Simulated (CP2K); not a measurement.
Here is a CP2K 2026.2 calculation.

The input cdte_scf.inp:

```
&GLOBAL
  PROJECT cdte_scf
  RUN_TYPE ENERGY_FORCE
  PRINT_LEVEL LOW
&END GLOBAL
&FORCE_EVAL
  METHOD QS
  STRESS_TENSOR ANALYTICAL
  &DFT
    BASIS_SET_FILE_NAME BASIS_MOLOPT_UZH
    POTENTIAL_FILE_NAME POTENTIAL_UZH
    &MGRID
      CUTOFF 450
      REL_CUTOFF 60
      NGRIDS 4
    &END MGRID
    &QS
      METHOD GPW
      EPS_DEFAULT 1.0E-10
    &END QS
    &KPOINTS
      SCHEME MONKHORST-PACK 7 7 4
      GAMMA_CENTERED T
      SYMMETRY T
      SYMMETRY_BACKEND SPGLIB
    &END KPOINTS
    &SCF
      SCF_GUESS ATOMIC
      EPS_SCF 1.0E-6
      MAX_SCF 100
      ADDED_MOS 14
      CHOLESKY OFF
      EPS_EIGVAL 1.0E-7
      &DIAGONALIZATION ON
        ALGORITHM STANDARD
      &END DIAGONALIZATION
      &MIXING ON
        METHOD BROYDEN_MIXING
        ALPHA 0.4
        BETA 1.5
        NBUFFER 8
      &END MIXING
      &SMEAR ON
        METHOD FERMI_DIRAC
        ELECTRONIC_TEMPERATURE [K] 580.226
      &END SMEAR
    &END SCF
    &XC
      &XC_FUNCTIONAL
        &GGA_X_PBE_SOL
        &END GGA_X_PBE_SOL
        &GGA_C_PBE_SOL
        &END GGA_C_PBE_SOL
      &END XC_FUNCTIONAL
    &END XC
    &PRINT
      &KPOINTS ON
      &END KPOINTS
      &MULLIKEN ON
      &END MULLIKEN
      &MO ON
        ENERGIES T
        OCCUPATION_NUMBERS T
        &EACH
          QS_SCF 0
        &END EACH
        ADD_LAST NUMERIC
      &END MO
      &LOWDIN ON
      &END LOWDIN
      &HIRSHFELD ON
        SHAPE_FUNCTION DENSITY
      &END HIRSHFELD
    &END PRINT
  &END DFT
  &SUBSYS
    &CELL
      A 4.6332671542 0.0000000000 0.0000000000
      B -2.3166335771 4.0125270580 0.0000000000
      C 0.0000000000 0.0000000000 7.6024321800
      PERIODIC XYZ
    &END CELL
    &COORD
      SCALED
      Te  0.6666666667 0.3333333333 0.8746354400
      Te  0.3333333333 0.6666666667 0.3746354400
      Cd  0.6666666667 0.3333333333 0.5003645600
      Cd  0.3333333333 0.6666666667 0.0003645600
    &END COORD
    &KIND Te
      BASIS_SET TZVP-MOLOPT-PBE-GTH-q6
      POTENTIAL GTH-PBE-q6
    &END KIND
    &KIND Cd
      BASIS_SET TZVP-MOLOPT-PBE-GTH-q12
      POTENTIAL GTH-PBE-q12
    &END KIND
    &PRINT
      &ATOMIC_COORDINATES ON
      &END ATOMIC_COORDINATES
      &CELL ON
      &END CELL
    &END PRINT
  &END SUBSYS
  &PRINT
    &FORCES ON
    &END FORCES
    &STRESS_TENSOR ON
    &END STRESS_TENSOR
  &END PRINT
&END FORCE_EVAL
```

Potentials or basis: POTENTIAL_UZH Te GTH-PBE-q6, Cd GTH-PBE-q12; TZVP-MOLOPT-PBE-GTH basis.

Launch:

```sh
$ OMP_NUM_THREADS=1 mpirun -n 4 cp2k.psmp -i cdte_scf.inp -o cdte_scf.out
```

(1) Predict the largest force.

(2) What does it give for the pressure?

## Answers

(1) 0.003 eV/Å.

(2) -0.4 GPa.

Caveat: the potentials were made for another functional, which shifts forces and pressure; the basis of atomic orbitals isn't converged, which shifts pressures, moduli and gaps.

Timing: the PBEsol single point behind this (4 atoms in its input) took 10 s on 4 MPI ranks of Intel Xeon 6975P-C (Granite Rapids). The host was shared, so the time is rough.
